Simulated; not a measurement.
# ZnO (zincite): the effect of functional

Crystal: ZnO (zincite).

```
Zn O
1.0
     3.20539    0.00000    0.00000
    -1.60270    2.77595    0.00000
     0.00000    0.00000    5.13535
Zn O
2 2
Direct
  0.66667 0.33333 0.00000
  0.33333 0.66667 0.50000
  0.33333 0.66667 0.87901
  0.66667 0.33333 0.37901
```

The cell isn't the ideal one: volume scaled by 0.96.

Alike in all runs:

- Program: an electronic-structure code
- Task: single point
- Potentials or basis: all-electron LAPW, scalar-relativistic
- Cutoff: 409 eV (chosen from the basis error)
- Basis error allowed: 0.002 eV/atom
- k mesh: 9 × 9 × 5
- Occupations: fermi-dirac, width 0.05 eV
- Spin: no spin polarisation

Question: One run gave: gap on the mesh 0.77 eV; pressure 4.7 GPa; largest force 0.08 eV/Å. Which functional did it use?
A. r2SCAN
B. PBEsol
C. LDA

Answer: B.

```tsv
functional	gap on the mesh (eV)	pressure (GPa)	largest force (eV/Å)
LDA	0.81	-1.2	0.07
PBEsol	0.77	4.7	0.08
r2SCAN	1.32	5.4	0.09
```

Wall times with 4 atoms in the input: LDA single point, 11 s; PBEsol single point, 12 s; r2SCAN single point, 16 s. They ran on 2 threads of Intel Xeon 6975P-C (Granite Rapids). This isn't a like-for-like benchmark. The hosts were shared with other jobs. The program was a development build.
